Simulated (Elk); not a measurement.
Deep levels in SnSb

```
Sn Sb
1.0
     0.00000    3.45923    3.45923
     3.45923    0.00000    3.45923
     3.45923    3.45923    0.00000
Sn Sb
1 1
Direct
  0.00000 0.00000 0.00000
  0.25000 0.25000 0.25000
```

Atoms are numbered in the order listed.

Structure from Materials Project entry mp-16365 (possibly hypothetical), not relaxed further.

Theory: Elk 11.2.3 with local patches, DFT, PBE, all-electron APW+lo, Dirac cores, scalar-relativistic bands.

The runs use a Γ-centred 7×7×7 k mesh, Fermi–Dirac smearing of 0.0544 eV, R·Kmax = 8 on the mean sphere radius, lmax = 10, no spin polarisation; no run of a second program bears this one out, and levels, gaps and moments can depend on Elk's basis and start.

Levels are Kohn–Sham eigenvalues in eV below the Fermi level. Cores are solved by the Dirac equation on point nuclei, without Breit or QED terms; the bands are scalar-relativistic. These are initial-state values: measured binding energies are usually larger (except deep s levels of the heaviest atoms), while splittings and shifts carry over better.

Sn1 (sphere radius 2.60 bohr, 48.06 e inside): 1s 28991.9, 2s 4372.3, 2p1/2 4083.7, 2p3/2 3853.1, 3s 840.63, 3p1/2 723.44, 3p3/2 681.32, 3d3/2 474.28, 3d5/2 465.59, 4s 129.83

Problem. List the core levels of Sb2.

Solution. 1s 30280.9, 2s 4602.8, 2p1/2 4305.7, 2p3/2 4053.9, 3s 898.93, 3p1/2 777.52, 3p3/2 731.05, 3d3/2 516.75, 3d5/2 507.09, 4s 144.35, 4p1/2 103.30, 4p3/2 94.71.

Problem. What are the spin–orbit splittings of the core shells of Sb2?

Solution. 2p 251.8 eV, 3p 46.5 eV, 3d 9.7 eV, 4p 8.6 eV.

Timing: the Elk run behind this (2 atoms in its input) took 54 s (wall time) on one thread (processor not recorded).
